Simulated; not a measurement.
The calculation used DFT PBE, scalar-relativistic, plane waves, PAW. Settings: cutoff 420 eV, Γ-centred meshes spaced at most about 0.3 Å⁻¹, and about 0.25 Å⁻¹ or finer for metals (2π included), Gaussian smearing. No spin polarisation.

Each guess is relaxed in cell and atoms at zero pressure, on a coarse mesh first where it starts far from rest and then on a converged one. The steps can't lower the symmetry of the start, but it can rise. Energies are static (0 K, no zero-point motion).

This guess for Mo2C isn't its lowest structure:

Space group Fm-3m (No. 225). a = 6.384 Å, b = 6.384 Å, c = 6.384 Å, α = 90.00°, β = 90.00°, γ = 90.00°
```tsv
atom	site	symmetry	x	y	z
Mo	8c	-43m	0.2500	0.2500	0.7500
C	4a	m-3m	0.0000	0.0000	0.0000
```

Q: Where does the relaxation end?

A: Fm-3m at 21.7 Å³/atom → Fm-3m (anti-fluorite type) at 12.7 Å³/atom. Conventional cell: a = 5.338 Å. Mo has 4 C at 2.31 Å and 6 Mo at 2.67 Å; C is surrounded by 8 Mo at 2.31 Å.

```xyz
3
Lattice="0.0000 2.6690 2.6690 2.6690 0.0000 2.6690 2.6690 2.6690 0.0000" Properties=species:S:1:pos:R:3 pbc="T T T"
Mo    1.3345    1.3345    1.3345
Mo    4.0035    4.0035    4.0035
C     0.0000    0.0000    0.0000
```

Q: How far does this end lie above the lowest form of Mo2C relaxed in the same way, and what is that form?

A: It lies 0.80 eV/atom above the lowest of the 11 forms computed, a structure that the Crystallography Open Database (COD) lists. Space group Pbcn (No. 60), orthorhombic, a = 4.746 Å, b = 6.059 Å, c = 5.222 Å. Mo is surrounded by 3 C at 2.10–2.13 Å and 12 Mo at 2.89–3.03 Å; C has 6 Mo at 2.10–2.13 Å. That form has 12.5 Å³/atom and no gap on its mesh, nor has the guess's end. Counting C atoms around Mo (those within 1.25 times the shortest such distance or 1.15 times the sum of covalent radii), the guess's end has Mo 4 and the lowest form has Mo 3. Shaken at random and relaxed again, the guess's end falls into a cell with the anti-cadmium chloride type, space group R-3m (No. 166), 0.73 eV/atom lower, so it is a saddle point or a shallow minimum.

Some types were kept out of the candidates beforehand, so the set may lack a known form.
